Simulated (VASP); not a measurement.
# Ti2O (P-3m1) in VASP: notebook

Runs on Ti2O. Level: PBE. Tasks: single point.

Program: VASP 6.6.1. These are calculated values, not measurements. Logs are shortened: lines on timing, memory, paths and dates and some standing lists are left out, and cuts for length are marked.

## 1. Starting point

Symmetry: P-3m1, No. 164, trigonal system. The conventional cell has a = 2.919 Å, b = 2.919 Å, c = 4.713 Å, α = 90.00°, β = 90.00°, γ = 120.00°. Around Ti (site symmetry 3m) lie 3 O at 2.14 Å. O (site symmetry -3m) has 6 Ti at 2.14 Å as nearest neighbours.

## 2. Single point, PBE

INCAR

```
SYSTEM = Ti2O
ADDGRID = .False.
ALGO = Normal
EDIFF = 1E-6
ENCUT = 800
GGA = PE
ISIF = 2
ISMEAR = 0
LASPH = .True.
LCHARG = .False.
LREAL = .False.
LWAVE = .False.
NELM = 100
PREC = Accurate
SIGMA = 0.05
```

KPOINTS

```
k-points
0
Gamma
  11 11 6
  0 0 0
```

POSCAR

```
Ti2O
1.0
    2.9194000000      0.0000000000      0.0000000000
   -1.4597000000      2.5282745638      0.0000000000
    0.0000000000      0.0000000000      4.7130000000
Ti O
2 1
Direct
    0.3333333333      0.6666666667      0.7212600000
    0.6666666667      0.3333333333      0.2787400000
    0.0000000000      0.0000000000      0.0000000000
```

Potentials or basis: VASP PAW PBE potentials, release 64 (Ti_sv, O_h).

The run is started by

```
$ cat potpaw_PBE.64/Ti_sv/POTCAR potpaw_PBE.64/O_h/POTCAR > POTCAR
$ mpirun -np 1 vasp_std > vasp.out
```

OUTCAR:

```text
SYSTEM = Ti2O
   EDIFF = 1E-6
   ENCUT = 800
   GGA = PE
   ISIF = 2
   ISMEAR = 0
   LASPH = .True.
   LREAL = .False.
   NELM = 100
   PREC = Accurate

 Found     84 irreducible k-points:

 Following reciprocal coordinates:
            Coordinates               Weight
  0.000000  0.000000  0.000000      1.000000
  0.090909  0.000000  0.000000      6.000000
  0.181818  0.000000  0.000000      6.000000
  0.272727  0.000000  0.000000      6.000000
  0.363636  0.000000  0.000000      6.000000
  0.454545  0.000000  0.000000      6.000000
   k-points           NKPTS =     84   k-points in BZ     NKDIM =     84   number of bands    NBANDS=     19
   number of dos      NEDOS =    301   number of ions     NIONS =      3
   total plane-waves  NPLWV =  37632
   dimension x,y,z NGX =    28 NGY =   28 NGZ =   48
   dimension x,y,z NGXF=    56 NGYF=   56 NGZF=   96
   ions per type =               2   1
   NGX,Y,Z   is equivalent  to a cutoff of  15.94, 15.94, 16.93 a.u.
   NGXF,Y,Z  is equivalent  to a cutoff of  31.89, 31.89, 33.86 a.u.
 SYSTEM =  Ti2O
   PREC   = accura    normal or accurate (medium, high low for compatibility)
   ISTART =      0    job   : 0-new  1-cont  2-samecut
   ICHARG =      2    charge: 1-file 2-atom 10-const
   ISPIN  =      1    spin polarized calculation?
   LNONCOLLINEAR =      F non collinear calculations
   LSORBIT =      F    spin-orbit coupling
   LASPH  =      T    aspherical Exc in radial PAW
   ENCUT  =  800.0 eV  58.80 Ry    7.67 a.u.   6.73  6.73 10.87*2*pi/ulx,y,z
   NELM   =    100;   NELMIN=  2; NELMDL= -5     # of ELM steps
   EDIFF  = 0.1E-05   stopping-criterion for ELM
[... 12 lines left out ...]
   EMIN   =  10.00;   EMAX   =-10.00  energy-range for DOS
   EFERMI =   0.00;   METHOD = LEGACY
   ISMEAR =     0;   SIGMA  =   0.05  broadening in eV -4-tet -1-fermi 0-gaus
   EFERMI_NEDOS =   21; number of points for ismear=-14 and -15
   IALGO  =     38    algorithm
[... 12 lines left out ...]
   LRPA    =     F    only Hartree local field effects (RPA)
 non-spin polarized calculation
 Gauss-broadening in eV      SIGMA  =   0.05
  energy-cutoff  :      800.00
  volume of cell :       34.79
 maximum number of plane-waves:      1822
 NGX is ok and might be reduce to    28
   NGX = 13   NGY = 13   NGZ = 21

 number of electron      30.0000002 magnetization

 Free energy of the ion-electron system (eV)
  ---------------------------------------------------
  ext. energy  EPLUGINS =         0.00000000
  ---------------------------------------------------
  free energy    TOTEN  =       -25.92975335 eV

  energy without entropy =      -25.92719604  energy(sigma->0) =      -25.92847470

 E-fermi :  10.6772     XC(G=0): -12.5218

 val. band max:       10.6766088925   @ k =   0.4545   0.0000   0.3333
 cond. band min:      10.6908956233   @ k =   0.2727   0.0909   0.3333
 fundamental gap:      0.0142867308
 Fermi energy:        10.6771869440

 k-point     1 :       0.0000    0.0000    0.0000
  band No.  band energies     occupation
      1     -46.5030      2.00000
      2     -46.3225      2.00000
      3     -23.2307      2.00000
      4     -22.4551      2.00000
      5     -22.4551      2.00000
      6     -22.3447      2.00000
[... 11 lines left out ...]
     18      11.5993      0.00000
     19      11.5993      0.00000

 k-point     2 :       0.0909    0.0000    0.0000
  band No.  band energies     occupation
      1     -46.4933      2.00000
      2     -46.3192      2.00000
      3     -23.2052      2.00000
      4     -22.5126      2.00000
      5     -22.4707      2.00000
      6     -22.3789      2.00000
[... 11 lines left out ...]
     18      11.5994      0.00000
     19      11.7066      0.00000

 k-point     3 :       0.1818    0.0000    0.0000
  band No.  band energies     occupation
      1     -46.4665      2.00000
      2     -46.3112      2.00000
      3     -23.1345      2.00000
      4     -22.6464      2.00000
      5     -22.5101      2.00000
      6     -22.5020      2.00000
[... 11 lines left out ...]
     18      11.9243      0.00000
     19      12.1893      0.00000

 k-point     4 :       0.2727    0.0000    0.0000
  band No.  band energies     occupation
      1     -46.4291      2.00000
      2     -46.3027      2.00000
      3     -23.0374      2.00000
      4     -22.8144      2.00000
      5     -22.6428      2.00000
      6     -22.5587      2.00000
[... 11 lines left out ...]
     18      12.5084      0.00000
     19      12.5432      0.00000

 k-point     5 :       0.3636    0.0000    0.0000
  band No.  band energies     occupation
      1     -46.3907      2.00000
      2     -46.2987      2.00000
      3     -22.9713      2.00000
      4     -22.9570      2.00000
      5     -22.7270      2.00000
      6     -22.6012      2.00000
[... 11 lines left out ...]
     18      13.1151      0.00000
     19      13.1400      0.00000

 k-point     6 :       0.4545    0.0000    0.0000
  band No.  band energies     occupation
      1     -46.3637      2.00000
      2     -46.3005      2.00000
      3     -23.0610      2.00000
      4     -22.9540      2.00000
      5     -22.7022      2.00000
      6     -22.6258      2.00000
[... 11 lines left out ...]
     18      13.5962      0.00000
     19      13.6112      0.00000

 [... further k-points ...]
[... 5 lines left out ...]
  --------------------------------------------------------------------------------------
  -------------------------------------------------------------------------------------
  Total        1.8266338      1.8266338      3.1370657      0.0000000      0.0000000      0.0000000
  in kB       84.1292089     84.1292089    144.4837198      0.0000000      0.0000000      0.0000000
  external PRESSURE =     104.2473792 kB  Pullay stress =       0.0000000 kB

 VOLUME and BASIS-vectors are now :
 -----------------------------------------------------------------------------
  energy-cutoff  :      800.00
  volume of cell :       34.79
      direct lattice vectors                 reciprocal lattice vectors
     2.919400000  0.000000000  0.000000000     0.342536138  0.197763331  0.000000000
    -1.459700000  2.528274564  0.000000000     0.000000000  0.395526662  0.000000000
     0.000000000  0.000000000  4.713000000     0.000000000  0.000000000  0.212179079

 POSITION                                       TOTAL-FORCE (eV/Angst)
 -----------------------------------------------------------------------------------
     -0.00000      1.68552      3.39930         0.000000      0.000000      1.066805
      1.45970      0.84276      1.31370        -0.000000     -0.000000     -1.066805
      0.00000      0.00000      0.00000        -0.000000      0.000000      0.000000
 -----------------------------------------------------------------------------------
    total drift:                                0.000000     -0.000000     -0.000000

  FREE ENERGIE OF THE ION-ELECTRON SYSTEM (eV)
  ---------------------------------------------------
  free  energy   TOTEN  =       -25.9297533531 eV

  energy  without entropy=      -25.9271960402  energy(sigma->0) =      -25.92847470
```

Run time: 48 s. Hardware: 1 thread of Intel Xeon Platinum 8559C (Emerald Rapids), shared host; peak memory 0.25 GiB.

The run converged, but some of its settings lie outside the range that counts as converged, so its numbers aren't taken as properties of the crystal.

What came out:

| Item | Value |
| --- | --- |
| Free energy | -25.9298 eV |
| Largest force | 1.067 eV/Å |
| Band gap on the k mesh | none (metal or under the smearing width) |

Caveat: the cutoff is under 1.25 times the usual one of these potentials, so pressure, stress and relaxed cells hold a basis-set (Pulay) error; semilocal functionals often make such compounds metallic where correlation or magnetic order opens a gap, which also shifts bond lengths; forces of over 1 eV/Å show positions far from the minimum, so gaps and moduli don't describe the material at rest.

## 3. Single point, PBE

INCAR is that of step 2.

KPOINTS is that of step 2.

POSCAR

```
Ti2O
1.0
    2.9194000000      0.0000000000      0.0000000000
   -1.4597000000      2.5282745638      0.0000000000
    0.0000000000      0.0000000000      4.7130000000
Ti O
2 1
Direct
    0.3122740000      0.6520910000      0.7058380000
    0.6844540000      0.3305170000      0.2873400000
   -0.0178690000     -0.0046390000      0.0063140000
```

Potentials or basis: VASP PAW PBE potentials, release 64 (Ti_sv, O_h).

The run is started by

```
$ cat potpaw_PBE.64/Ti_sv/POTCAR potpaw_PBE.64/O_h/POTCAR > POTCAR
$ mpirun -np 1 vasp_std > vasp.out
```

It took 3.6 min on 1 thread of Intel Xeon Platinum 8559C (Emerald Rapids), shared host; peak memory 0.51 GiB.

The run converged, but some of its settings lie outside the range that counts as converged, so its numbers aren't taken as properties of the crystal.

What came out:

```
Free energy            : -25.6894 eV
Largest force          : 2.858 eV/Å
Band gap on the k mesh : none (metal or under the smearing width)
```

Caveat: the cutoff is under 1.25 times the usual one of these potentials, so pressure, stress and relaxed cells hold a basis-set (Pulay) error; semilocal functionals often make such compounds metallic where correlation or magnetic order opens a gap, which also shifts bond lengths.
